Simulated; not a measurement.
Input and command of a calculation (plane waves; scalar-relativistic PAW potentials unless the input names others):

```yaml
crystal:
  lattice:
    - [0.0, 1.879652, 2.206548]
    - [1.879652, 0.0, 2.206548]
    - [1.879652, 1.879652, 0.0]
  atoms:
    - { symbol: Ag, position: [0.0, 0.0, 0.0] }
basis:
  ecutwfc: 420
kpoints:
  mp_grid: { grid: [1, 1, 1] }
hamiltonian:
  xc: pbe
scf:
  occupations: { method: gaussian, width: 0.15 }
  max_iter: 50
output:
  forces: true
  eigenvalues: true
  stress: true
```

```bash
dft run input.yaml --threads 1 --pin off --max-ram 2560MiB --backend cpu --events-out ev --progress --plain --runs-dir out
```

Abridged log:
```
Basis set: ecut = 420 eV, 299 PW (Γ), exchange–correlation on 40×40×36 points (8 copies of the dense FFT grid, shifted against one another)
Bands: 14, of which v1, the nominal top of the filled ones, is band 10 counted from 1 (9 counted from 0)
Symmetry: 16 space group operations
k-points: 1
SCF iter   1: F=—  HF=-7599.070890 eV  |F-HF|=—  |Δ(HF+E_count)|=         —  Δρ=1.26e-1  dr2=1.15e0  ethr=1.77e-3  ⟨swp⟩=4.0  Hψ=66  notcnv=0
SCF iter   2: F=—  HF=-7598.628420 eV  |F-HF|=—  |Δ(HF+E_count)|=   4.42e-1  Δρ=5.39e-2  dr2=1.16e-1  ethr=1.77e-3  ⟨swp⟩=2.0  Hψ=33  notcnv=0
SCF iter   3: F=—  HF=-7598.584433 eV  |F-HF|=—  |Δ(HF+E_count)|=   4.40e-2  Δρ=1.70e-2  dr2=1.44e-2  ethr=6.11e-4  ⟨swp⟩=2.0  Hψ=31  notcnv=0
SCF iter   4: F=—  HF=-7598.582218 eV  |F-HF|=—  |Δ(HF+E_count)|=   2.22e-3  Δρ=8.72e-3  dr2=3.79e-3  ethr=7.59e-5  ⟨swp⟩=2.0  Hψ=20  notcnv=0
SCF iter   5: F=—  HF=-7598.585519 eV  |F-HF|=—  |Δ(HF+E_count)|=   3.30e-3  Δρ=1.32e-2  dr2=8.08e-3  ethr=2.00e-5  ⟨swp⟩=2.0  Hψ=24  notcnv=0
SCF iter   6: F=—  HF=-7598.582910 eV  |F-HF|=—  |Δ(HF+E_count)|=   2.61e-3  Δρ=8.96e-3  dr2=3.75e-3  ethr=2.00e-5  ⟨swp⟩=1.0  Hψ=22  notcnv=0
SCF iter   7: F=—  HF=-7598.581237 eV  |F-HF|=—  |Δ(HF+E_count)|=   1.67e-3  Δρ=1.93e-3  dr2=1.71e-4  ethr=1.97e-5  ⟨swp⟩=2.0  Hψ=22  notcnv=0
SCF iter   8: F=—  HF=-7598.581198 eV  |F-HF|=—  |Δ(HF+E_count)|=   3.91e-5  Δρ=1.11e-4  dr2=6.25e-7  ethr=9.00e-7  ⟨swp⟩=2.0  Hψ=23  notcnv=0
SCF iter   9: F=—  HF=-7598.581197 eV  |F-HF|=—  |Δ(HF+E_count)|=   1.33e-6  Δρ=4.26e-6  dr2=6.79e-10  ethr=5.26e-10  ⟨swp⟩=5.0  Hψ=53  notcnv=0
SCF iter  10: F=-7598.581197 eV  HF=-7598.581197 eV  |F-HF|=3.74e-10  |Δ(HF+E_count)|=  2.73e-11  Δρ=3.22e-6  dr2=5.01e-10  ethr=3.57e-12  ⟨swp⟩=2.0  Hψ=41  notcnv=0
SCF 1 converged in 10 iterations: F = -7598.581197 eV  dr2 = 5.01e-10
SCF converged after 10 iterations
Free energy (F): -7598.581197 eV
Harris-Foulkes:  -7598.581197 eV  (|F-HF|=3.74e-10)
Internal energy: -7598.491362 eV  (E = F + TS)
E sigma→0 (E₀):  -7598.536279 eV
Entropy (-TS):   -0.089835 eV (-89.835 meV/atom)
Fermi energy:    14.406170 eV
--- Forces (eV/Å), atoms counted from 1 ---
  atom   1  Ag     0.00000000     0.00000000     0.00000000
--- Stress (GPa, compression-positive) ---
      -57.709687       0.000000       0.000000
        0.000000     -57.709687       0.000000
        0.000000       0.000000     -50.730621
  P = ⅓ Tr σ = -55.3833 GPa (-553.833 kbar)
```

Q: Find the fault.

A: The fault is one k-point for a small cell (kpoints.mp_grid.grid: [20, 20, 20] → [1, 1, 1], the first being the value of the sound run). Setting it back cures it. The run converged all the same, with an energy at zero smearing 8.2 eV/atom below the reference's, pressure -55.38 GPa, largest force 0.000 eV/Å, no gap on the mesh, so convergence alone doesn't show that an input is right. A reference run from the same start on usual settings converged with pressure 19.82 GPa, largest force 0.000 eV/Å, no gap on the mesh.

It took 0.54 s on 1 thread of Arm Neoverse N1, on a shared host, peak memory 0.23 GiB.